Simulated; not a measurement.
Sensitivity of the gradients in NaH2N to the input

This input was run with an electronic-structure code:

```yaml
crystal:
  lattice:
    - [0.0, 4.4745, 5.228]
    - [4.0305, 0.0, 5.228]
    - [4.0305, 4.4745, 0.0]
  atoms:
    - { symbol: Na, position: [0.8562243378, 0.8562243378, 0.1437756622] }
    - { symbol: Na, position: [0.1437756622, 0.1437756622, 0.8562243378] }
    - { symbol: Na, position: [0.3937756622, 0.3937756622, 0.1062243378] }
    - { symbol: Na, position: [0.1062243378, 0.1062243378, 0.3937756622] }
    - { symbol: H, position: [0.708546368, 0.4272629676, 0.2107227097] }
    - { symbol: H, position: [0.6534679547, 0.2107227097, 0.4272629676] }
    - { symbol: H, position: [0.2107227097, 0.6534679547, 0.708546368] }
    - { symbol: H, position: [0.4272629676, 0.708546368, 0.6534679547] }
    - { symbol: H, position: [0.541453632, 0.8227370324, 0.0392772903] }
    - { symbol: H, position: [0.5965320453, 0.0392772903, 0.8227370324] }
    - { symbol: H, position: [0.0392772903, 0.5965320453, 0.541453632] }
    - { symbol: H, position: [0.8227370324, 0.541453632, 0.5965320453] }
    - { symbol: "N", position: [0.7620538934, 0.2379461066, 0.2379461066] }
    - { symbol: "N", position: [0.2379461066, 0.7620538934, 0.7620538934] }
    - { symbol: "N", position: [0.4879461066, 0.0120538934, 0.0120538934] }
    - { symbol: "N", position: [0.0120538934, 0.4879461066, 0.4879461066] }
kpoints:
  mp_grid: { grid: [6, 6, 6] }
scf:
  occupations: { method: fermi_dirac, width: 0.02 }
  lower_state_search: "off"
hamiltonian:
  xc: revpbe
  pseudopotentials: { kind: paw }
output:
  forces: true
  stress: true
  populations: true
  efg:
    quadrupole_moments_barn: { Na: 0.104, H: 0.00285783, "N": 0.02044 }
    contact_densities: true
  write_density: true
  write_potential: true
  elf: true
  volumetric_format: npy
```

It converged. Of its output the block on the nuclei alone is shown, without the SCF iterations, energies, forces and stress (one atom of each set):

```
--- PAW observables at the nuclei: V_zz in 10²¹ V/m², potentials from the cell's mean, atoms counted from 1 ---
  atom   1  Na V_zz =    -1.001558   η = 0.4552   by run symmetry: allowed   C_q = -2.5186 MHz
            electrostatic potential = -973.981575 V   contact ρ = 5910.896579 e/Å³
  atom   5  H  V_zz =    +3.690420   η = 0.1080   by run symmetry: allowed   C_q = +0.2550 MHz
            electrostatic potential = -35.389911 V   contact ρ = 3.242615 e/Å³
  atom  13  N  V_zz =    -7.413713   η = 0.8199   by run symmetry: allowed   C_q = -3.6641 MHz
            electrostatic potential = -508.258997 V   contact ρ = 1415.781537 e/Å³
```

Question: Can these gradients be trusted, and how do they compare with a run on standard settings?

Answer: They agree with the standard run. Against the standard input the change is `hamiltonian.xc`: pbe → revpbe; `scf.lower_state_search`: not typed → off. A site carries the number of its first atom; V_zz in 10²¹ V/m².

| site | V_zz standard | η standard | V_zz here | η here |
| --- | --- | --- | --- | --- |
| Na | -0.99 | 0.48 | -1.00 | 0.46 |
| H | 3.68 | 0.11 | 3.69 | 0.11 |
| N | -7.15 | 0.83 | -7.41 | 0.82 |

The largest change of V_zz is on N, from -7.15 to -7.41. In per cent, |V_zz| changes by +1 on Na, 0 on H, +4 on N (all sites that start above 0.5).

Time and hardware: of two timed runs behind this (inputs of 16 atoms), the shorter needed 40 s of wall time and the longer 85 s, on one thread of Intel Xeon Platinum 8375C (Ice Lake). Launch command: `dft run input.yaml --threads 1 --pin off --max-ram 3072MiB --backend cpu --events-out ev --progress --plain --runs-dir out`. The hosts were shared, so the times are rough. The program was a development build.
